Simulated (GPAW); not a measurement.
TaS2, 6 atoms in the cell. The structure is hexagonal, space group P6_3/mmc (No. 194). Conventional cell: a = 3.339 Å, b = 3.339 Å, c = 12.551 Å, α = 90.00°, β = 90.00°, γ = 120.00°. Around Ta (site symmetry -6m2) lie 6 S at 2.47 Å. S (site symmetry 3m) is surrounded by 3 Ta at 2.47 Å. The cell is a database's computed one.

```yaml
Program: GPAW 26.7.0
Task: relaxation of cell and atoms
Functional: PW91
Dispersion: D3(BJ)
Potentials_or_basis: PAW data sets generated in the run's folder for this functional
Cutoff: 600 eV
Basis: pw
k_mesh: 6 × 6 × 2
Occupations: fermi-dirac, width 0.05 eV
Spin: no spin polarisation
Maxiter: 150
Optimizer: BFGS
Fmax: 0.05 eV/Å
Max_steps: 100
```

Potentials or basis: PAW data sets generated in the run's folder for this functional, pw.

Run with:

```bash
$ gpaw-setup -f GGA_X_PW91+GGA_C_PW91 S Ta
$ OMP_NUM_THREADS=1 python run.py
```

Hardware: 1 thread of AMD EPYC 9R45 96-Core Processor (Zen 5) (shared host).

Task: How long does it take, and how much memory?

Result: It took 2.9 min on 1 thread of AMD EPYC 9R45 96-Core Processor (Zen 5) (shared host), peak memory 0.38 GiB. Counts: scf iterations 134, plane waves 4095, bands 45, k points 14, ion steps 13.
